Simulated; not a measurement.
**Deforming MgRh**

```yaml
crystal:
  lattice:
    - [3.09920, 0.00000, 0.00000]
    - [0.00000, 3.09920, 0.00000]
    - [0.00000, 0.00000, 3.09920]
  atoms:
    - { symbol: Mg, position: [0.00000, 0.00000, 0.00000] }
    - { symbol: Rh, position: [0.50000, 0.50000, 0.50000] }
```

Atom numbers follow the list: Mg1, Rh2.

The cell is COD entry 1539836, as deposited and not checked against the literature; nothing was relaxed.

Spin polarisation is left out, and whether a magnetic state lies lower isn't shown here.

The calculation used DFT, PBE, all-electron PAW with datasets made for the crystal, scalar-relativistic.

Sampling and basis: a Γ-centred 13×13×13 k mesh, Fermi–Dirac smearing of 0.05 eV, cutoff 260 eV (chosen by the program for this cell), no spin polarisation.

The unchanged cell is at 2.70 GPa.

In a metal, stresses and small energies carry noise from the k mesh.

x, y and z are the Cartesian axes of the cell as listed; fractional coordinates follow a strain, and an engineering shear is twice the off-diagonal strain component.

Question: With this change (z strained by -4 % at fixed volume), what becomes of the energy and stress?

Answer: Energy change +11 meV/atom; stress change (xx, yy, zz, yz, xz, xy) -1.81, -1.81, 4.38, 0.00, 0.00, 0.00 GPa, compression positive.

Question: With this change (xy engineering shear strain of +1.5 %), what becomes of the energy and stress?

Answer: Energy change under 1 meV/atom; stress change (xx, yy, zz, yz, xz, xy) 0.02, 0.02, 0.04, 0.00, 0.00, -1.22 GPa, compression positive.

Question: With this change (atom 1 (Mg) moved by (0.0300, 0.0000, 0.0000) Å), what becomes of the energy and stress and forces?

Answer: Energy change +1 meV/atom; stress change (xx, yy, zz, yz, xz, xy) 0.01, 0.05, 0.05, 0.00, 0.00, 0.00 GPa, compression positive; change of the force on Mg1 (-0.173, 0.000, 0.000) eV/Å.

Question: What force constant does this one finite step give for Mg1 along its displacement (all its periodic images move with it)?

Answer: k = −ΔF·u/|u|² = 5.75 eV/Å², so the force pulls the atom back.

Time and hardware: 4 timed runs behind this (inputs of 2 atoms) took 12 to 35 s of wall time each, on one thread (processor not recorded). The program was a development build.
